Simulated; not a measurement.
**InP$_{3}$: random displacements**

All numbers below come from DFT r2SCAN, scalar-relativistic, plane waves, PAW. The runs took a 500 eV cutoff, a Γ-centred 6×6×6 mesh and Gaussian smearing (0.15 eV). No spin polarisation. Energies are free energies at this smearing, counted from the undisturbed cell; pressure is positive in compression.

Zero of the scan (relaxed at this level; it needn't be the usual structure):

```
In P
1.0
     3.74150    2.16016    3.36925
    -3.74150    2.16016    3.36925
     0.00000   -4.32031    3.36925
In P
2 6
Direct
  0.27025 0.27025 0.27025
  0.72975 0.72975 0.72975
  0.79829 0.24470 0.79829
  0.79829 0.79829 0.24470
  0.24470 0.79829 0.79829
  0.20171 0.75530 0.20171
  0.75530 0.20171 0.20171
  0.20171 0.20171 0.75530
```

The atoms are displaced (Å, in the unstrained cell):

```
atom ux uy uz
 In1  -0.021   0.006  -0.010
 In2  -0.002   0.011   0.031
  P3   0.110  -0.069   0.032
  P4  -0.045   0.034  -0.072
  P5   0.026   0.023  -0.015
  P6  -0.007   0.082  -0.004
  P7  -0.021  -0.075   0.064
  P8  -0.040  -0.013  -0.026
```

The cell is not strained.

Q: What are the energy change, the stress and the forces?

A: ΔE = 29.7 meV/atom; stress (xx, yy, zz, yz, xz, xy; compression positive) (0.82, 1.06, -0.18, 0.01, 1.96, 0.31) GPa.
```
atom Fx (eV/Å) Fy Fz
 In1      -0.09   0.05   0.08
 In2       0.28   0.08  -0.43
  P3      -1.73  -0.18  -0.38
  P4       0.47  -0.32   0.90
  P5      -0.09   0.40  -0.07
  P6      -0.28  -0.78  -0.26
  P7       0.25   0.26  -0.47
  P8       1.18   0.48   0.63
```

Cost: 1 run of about 2.1 core-minutes, on Oxide Virtual Turin-like Processor (Zen 5) (shared hosts).